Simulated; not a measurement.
Run this with the program's Python interface and show what comes out.

Script `hgte_eos.py`:
```python
'''Bulk modulus of HgTe from an E(V) curve.'''

import warnings

import dft as az
import numpy as np

FILLING = 'fixed'
XC = 'LDA'
ECUT = 500
MESH = (6, 6, 2)

VECTORS = np.array([
    [4.662926, 0.0, 0.0],
    [-2.331463, 4.038212, 0.0],
    [0.0, 0.0, 10.408003],
])
SITES = [
    ('Hg', (0.688319, 0.688319, 0.0)),
    ('Hg', (0.311681, 0.0, 2 / 3)),
    ('Hg', (0.0, 0.311681, 1 / 3)),
    ('Te', (0.513717, 0.513717, 0.5)),
    ('Te', (0.486283, 0.0, 1 / 6)),
    ('Te', (0.0, 0.486283, 5 / 6)),
]


def on_lattice(cell):
    crystal = az.Crystal(lattice=az.Lattice.of(cell))
    for symbol, position in SITES:
        crystal = crystal.atom(symbol, position)
    return crystal

warnings.simplefilter('ignore', az.DeckWarning)

# scale the volume, keep shape and fractions
volumes, energies = [], []
for scale in np.linspace(0.9, 1.1, 9):
    cell = VECTORS * scale ** (1 / 3)
    model = (
        on_lattice(cell).calculation()
        .occupations(FILLING)
        .functional(XC)
        .pseudopotentials('paw')
        .basis(ECUT)
        .kpoints(*MESH)
    )
    rep = model.run(threads=1, backend='cpu').report
    volumes.append(abs(np.linalg.det(cell)) / len(SITES))
    energies.append(rep['free_energy_ev'] / len(SITES))
    print(f'V = {volumes[-1]:8.4f} A^3/atom  F = {energies[-1]:.5f} eV/atom')

# third-order Birch-Murnaghan: a cubic in V^(-2/3)
x = np.array(volumes) ** (-2 / 3)
poly = np.polynomial.Polynomial.fit(x, energies, 3).convert()
roots = poly.deriv().roots()
x0 = min((r.real for r in roots if abs(r.imag) < 1e-9 and poly.deriv(2)(r.real) > 0), key=lambda r: abs(r - x.mean()))
v0 = x0 ** -1.5
b0 = 4 / 9 * poly.deriv(2)(x0) * v0 ** (-7 / 3) * 160.21766
b1 = 4 + 2 / 3 * x0 * poly.deriv(3)(x0) / poly.deriv(2)(x0)
print(f'V0 = {v0:.4f} A^3/atom, B0 = {b0:.1f} GPa, dB/dP = {b1:.2f}')
```

```console
$ python hgte_eos.py
V =  29.3972 A^3/atom  F = -10174.88268 eV/atom
V =  30.2138 A^3/atom  F = -10174.88797 eV/atom
V =  31.0304 A^3/atom  F = -10174.88584 eV/atom
V =  31.8470 A^3/atom  F = -10174.87742 eV/atom
V =  32.6636 A^3/atom  F = -10174.86368 eV/atom
V =  33.4802 A^3/atom  F = -10174.84543 eV/atom
V =  34.2968 A^3/atom  F = -10174.82340 eV/atom
V =  35.1133 A^3/atom  F = -10174.79819 eV/atom
V =  35.9299 A^3/atom  F = -10174.77032 eV/atom
V0 = 30.3679 A^3/atom, B0 = 52.5 GPa, dB/dP = 5.21
```

A third-order Birch-Murnaghan fit through the 9 points has its minimum at 30.37 Å³ an atom, 7.0 % below the typed cell, with a bulk modulus of 52 GPa and dB/dP = 5.2. From that minimum the energy rises by 5.4 meV an atom on the compressed side and 117.8 meV on the expanded side. The window is off centre, so dB/dP is rough.

What to keep in mind:
- Total energies depend on the potentials; only differences at equal settings carry meaning.
- Shape and fractional positions are held along the curve, so the bulk modulus is an upper value where they are free to relax.
- For a gap this small the mesh is coarse, and bands can meet between its points.
- Spin-orbit coupling, which matters for elements this heavy, is left out.
- This cell is a computed structure, which may not be the phase found in nature.
- The whole script took 2.1 min on 1 thread of Arm Neoverse V1, with other jobs on the host, peak memory 0.56 GiB.
